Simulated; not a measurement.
# Structure optimisation: yttrium, hcp

Theory: DFT, LDA (PW92), plane waves (420 eV) with PAW, scalar-relativistic. The PAW files were generated under PBE, with cores re-solved for the functional.

k-point mesh 10×10×6, Fermi-Dirac smearing 0.05 eV, starting moments 1.00 ×2 μB. Cell and atoms relax.

Starting structure:

```
CELL_PARAMETERS angstrom
3.64740 0.00000 0.00000
-1.82370 3.15874 0.00000
0.00000 0.00000 5.73060
ATOMIC_POSITIONS crystal
Y 0.33333 0.66667 0.25000
Y 0.66667 0.33333 0.75000
```

Task: The pressure at the start is -3.8 GPa. By how much does the volume change?

Result: From 33.01 to 29.96 Å³ per atom, -9.2 %. The final cell has a = 3.547 Å, c = 5.500 Å (c/a = 1.551).

Task: How much energy does the relaxation gain?

Result: 39.9 meV per atom.

Path of the relaxation (the plane waves are chosen anew near the end, which can shift the energy a little):

```tsv
step	E − E(final) (meV/atom)	V (Å³/atom)	P (GPa)	max force (eV/Å)
0	39.89	33.012	-3.83	0.000
1	-0.02	29.885	0.11	0.000
2	-0.06	29.962	0.00	0.000
3	0.00	29.962	0.00	0.000
```

Task: Which magnetic state does it end in?

Result: non-magnetic.

Cost: the run behind this (2 atoms in its input) took 8.2 s on 4 threads (processor not recorded). The program was a development build.
